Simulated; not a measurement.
**How Ni converges under different mixers and occupations**

The cell (1 atom) is Ni as a measured crystal structure (space group Fm-3m). Source: COD entry 4320489; the sample's temperature and pressure aren't taken into account, and it need not be the stable phase.

```yaml
crystal:
  lattice:
    - [0.00000, 1.76353, 1.76353]
    - [1.76353, 0.00000, 1.76353]
    - [1.76353, 1.76353, 0.00000]
  atoms:
    - { symbol: Ni, position: [0.00000, 0.00000, 0.00000] }
```

Numbers behind element symbols give the atom's place in this list.

These are results of DFT, PBE, PAW, plane waves, scalar-relativistic in a development build ahead of 0.2.0, not measurements.

```yaml
plane_wave_cutoff: 420 eV
k_point_mesh: 13×13×13 (Γ-centred)
occupations: Gaussian smearing, 0.1 eV
valence_electrons: 18
spin: collinear, starting moments Ni1 2.00 μB
```

Moments by site are taken inside atomic spheres; the rest lies between them.

The starting density is a sum of atomic densities. β is the mixing step of the charge; the magnetisation has a step of its own, which the program sets unless it is named.

A small moment in a metal is sensitive to the mesh and the smearing. With one magnetic atom in the cell its copies can only be parallel; orders in a larger cell may lie lower. Only one magnetic start was run, with no search, so the state need not be the lowest.

Launched as:
```sh
dft run input.yaml --threads 2 --pin off --max-ram 5120MiB --backend cpu --events-out ev --progress --plain --runs-dir out
```

Machine: 2 threads of Arm Neoverse N1 (shared host).

Each row changes the named settings. The search for lower states is off throughout, and rows that name a mixer don't switch to direct minimisation unless they say so. “A, then B” is a new run with the settings A changed by B. Counts include iterations that the program adds to test a close or to solve more bands, and some failed runs stop two short of their limit.

| settings | iteration limit | outcome | wall time (s) | result against the default run |
| --- | --- | --- | --- | --- |
| default SCF settings | default | converged in 10 iterations | 2.2 | reference |
| Anderson, β 3.0, history 8 | 60 | input refused | 0.03 | invalid value for `scf.mixing.beta`: must be finite and in (0, 1]; got 3 |
| Anderson, β 3.0, history 8, then β lowered to 0.75 | 60 | converged in 13 iterations | 2.7 | the same free energy |
| linear mixing, β 0.2, Kerker | 60 | converged in 52 iterations | 5.6 | the same free energy |
| Anderson, β 0.2, history 12, no preconditioner | 60 | converged in 16 iterations | 2.8 | the same free energy |
| cutoff 350 eV | 60 | converged in 9 iterations | 1.8 | free energy shifted by +15.2 meV/atom, pressure -1.4 GPa against -1.5 |
| Anderson, β 0.5, history 4, no preconditioner | 60 | converged in 13 iterations | 2.5 | the same free energy |
| direct minimisation | 150 | converged in 13 iterations | 5.7 | the same free energy |
| linear mixing, β 0.7, Kerker | 60 | not converged after 60 iterations | 17 | cycles |
| linear mixing, β 0.7, Kerker, then mixing history raised to 8 | 60 | converged in 15 iterations | 2.9 | the same free energy |
| linear mixing, β 0.7, Kerker, then β lowered to 0.175 | 60 | converged in 60 iterations | 6.2 | the same free energy |
| linear mixing, β 0.7, Kerker, then preconditioner removed | 60 | not converged after 60 iterations | 19 | cycles |
| linear mixing, β 0.7, Kerker, then a switch to direct minimisation allowed after 20 iterations, with a limit of 60 | 60 | converged in 28 iterations | 13 | the same free energy |
| unknown mixer pulay2 | default | input refused | 0.03 | YAML parse error: error: line 20 column 24: unknown variant `pulay2`, expected one of auto, anderson, broyden, msr1 [...] |
| Broyden, β 0.7, history 8, no preconditioner | 60 | converged in 13 iterations | 2.7 | the same free energy |
| Fermi–Dirac width 0.01 eV, no switch to direct minimisation | 60 | converged in 10 iterations | 2.2 | free energy shifted by +3.5 meV/atom, zero-width estimate shifted by -0.3 meV/atom, pressure -1.6 GPa against -1.5 |

With the default settings (MSR1 mixing, preconditioner none) the run converges, spin-polarised, site moments Ni1 0.67 μB, total 0.63 μB per cell, no gap on the k-mesh. At the default threshold and band count the same state takes 10 iterations at best (“default SCF settings”) and 60 at worst (“linear mixing, β 0.7, Kerker, then β lowered to 0.175”). 4 of 16 runs gave no result.
